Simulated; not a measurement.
**Energy ranking of H structures**

These are results of DFT r2SCAN, scalar-relativistic, plane waves, PAW, not measurements. Settings: cutoff 500 eV, Γ-centred meshes no coarser than 0.19 Å⁻¹ for metals and 0.3 Å⁻¹ for insulators (2π included), Gaussian smearing.

Temperature and zero-point effects are left out. Larger cells and other orderings weren't all tried, so the list isn't exhaustive. The k mesh leaves about 4 meV/atom of noise in metals. No dispersion correction is applied, so the spacing between layers, chains or molecules is poorly fixed, and with it the volume and density (H P2_12_12_1, H Cmce, H Pnma, H I4/mmm, H P6_3/mmc). No run is spin-polarised.

| # | started from | space group | atoms | V (Å³/atom) | ΔE (meV/atom) | gap on mesh (eV) |
| --- | --- | --- | --- | --- | --- | --- |
| 1 | database cell | P2_12_12_1 (No. 19) | 8 | 46.5 | 0 | 11.43 |
| 2 | database cell | Cmce (No. 64) | 4 | 15.1 | 0 | 10.27 |
| 3 | database cell | Pnma (No. 62) | 16 | 21.3 | 0 | 10.68 |
| 4 | database cell | I4/mmm (No. 139) | 2 | 15.6 | 1 | 10.29 |
| 5 | database cell | P6_3/mmc (No. 194) | 4 | 19.6 | 2 | 10.23 |
| 6 | database cell | Cmcm (No. 63) | 4 | 25.9 | 2 | 10.52 |
| 7 | database cell | P6_3/mmc (No. 194) | 4 | 17.7 | 2 | 10.21 |
| 8 | database cell | P6_3/mmc (No. 194) | 2 | 11.5 | 378 | 2.74 |
| 9 | fcc type | Fm-3m (No. 225) | 1 | 2.9 | 1365 | 0.00 |

The first two are tied within the noise. The first: Space group P2_12_12_1 (No. 19), orthorhombic, a = 7.177 Å, b = 7.187 Å, c = 7.208 Å. Around H on Wyckoff site a (4 atoms of the primitive cell) lie 1 H at 0.74 Å; H on Wyckoff site a (4 atoms of the primitive cell) is coordinated by 1 H at 0.74 Å.

```cif
data_structure
_symmetry_space_group_name_H-M 'P2_12_12_1'
_symmetry_Int_Tables_number 19
_cell_length_a 7.1772
_cell_length_b 7.1869
_cell_length_c 7.2082
_cell_angle_alpha 90.000
_cell_angle_beta 90.000
_cell_angle_gamma 90.000
_cell_volume 371.81
loop_
_atom_site_label
_atom_site_type_symbol
_atom_site_symmetry_multiplicity
_atom_site_Wyckoff_symbol
_atom_site_fract_x
_atom_site_fract_y
_atom_site_fract_z
_atom_site_occupancy
H1 H 4 a 0.36553 0.72174 0.64726 1
H2 H 4 a 0.64452 0.14926 0.78027 1
```

The second: Space group Cmce (No. 64), orthorhombic, a = 5.302 Å, b = 5.172 Å, c = 4.398 Å. H has 1 H at 0.74 Å.

Wall time of the runs, where recorded: r2SCAN cell relaxation (9 runs), 4.6 s to 7.4 min each; r2SCAN relaxation (2 atoms), 96 s. They ran on one thread of Arm Neoverse V1 or Arm Neoverse V2 (where recorded). This isn't a like-for-like benchmark. Some hosts were shared, so the times are rough. The program was a development build.
